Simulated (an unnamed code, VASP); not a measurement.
# Al8H23O (a cell with a defect): VASP beside the unnamed code

```
Al O H
1.0
    -4.43090   -2.55818    3.92480
     4.43090   -2.55818    3.92480
     0.00000    5.11636    3.92480
Al O H
8 1 23
Direct
  0.00153 0.99647 0.99977
  0.48919 0.50731 0.00193
  0.50388 0.99641 0.49618
  0.99947 0.49889 0.49690
  0.49269 0.51081 0.49807
  0.00353 0.99847 0.50023
  0.00359 0.49612 0.00382
  0.50111 0.00053 0.00310
  0.42089 0.57911 0.75000
  0.93440 0.06560 0.75000
  0.92265 0.56481 0.25000
  0.43519 0.07735 0.25000
  0.75037 0.42987 0.55308
  0.25320 0.93260 0.56441
  0.24346 0.42763 0.09061
  0.75252 0.92845 0.06626
  0.57237 0.75654 0.40939
  0.07155 0.24748 0.43374
  0.06740 0.74680 0.93559
  0.57013 0.24963 0.94692
  0.56275 0.43725 0.25000
  0.07146 0.92854 0.25000
  0.05685 0.42754 0.75132
  0.57246 0.94315 0.74868
  0.24345 0.56368 0.41082
  0.75560 0.06584 0.43131
  0.75190 0.56293 0.94601
  0.25131 0.06245 0.93072
  0.43707 0.24810 0.55399
  0.93755 0.74869 0.56928
  0.93416 0.24440 0.06869
  0.43632 0.75655 0.08918
```

Alike in both runs: functional PBE; k mesh 3 × 3 × 3; occupations fermi-dirac, width 0.01 eV; collinear spin.

The unnamed code relaxed the structure, and its values are those at the end. VASP's run is a single point on that final structure, the one shown.

|  | VASP | unnamed code |
| --- | --- | --- |
| version | VASP 6.6.1 | unnamed code |
| potentials or method | VASP PAW PBE potentials, release 64 (Al, O, H) | plane-wave PAW, scalar-relativistic |
| plane-wave cutoff (eV) | 520 | 420 |
| valence electrons in the cell | 53 | 53 |

```csv
,VASP,unnamed code,unnamed code less VASP
pressure (GPa),1.7,1.9,+0.21
rms of the force components (eV/Å),0.004,0.005,+0.0002
net moment per atom (μB),0.00,0.00,-0.001
```

The unnamed code warned: «seeded_moment_not_kept».

How long it took:

|  | VASP | unnamed code |
| --- | --- | --- |
| wall time | not given | 144 s |
| run on | 1 core | 1 thread |
| processor | Intel Xeon 6975P-C (Granite Rapids) | Intel Xeon Platinum 8488C (Sapphire Rapids) |
| launch command | `mpirun -np 1 vasp_std > vasp.out` | `dft run input.yaml --threads 1 --pin off --max-ram 2560MiB --backend cpu --events-out ev --progress --plain --runs-dir out` |

Each time is that of a single run on a shared host, so it is rough. The unnamed code's time covers its whole relaxation, of 5 steps. The unnamed code was a development build. These times show the scale of the cost.
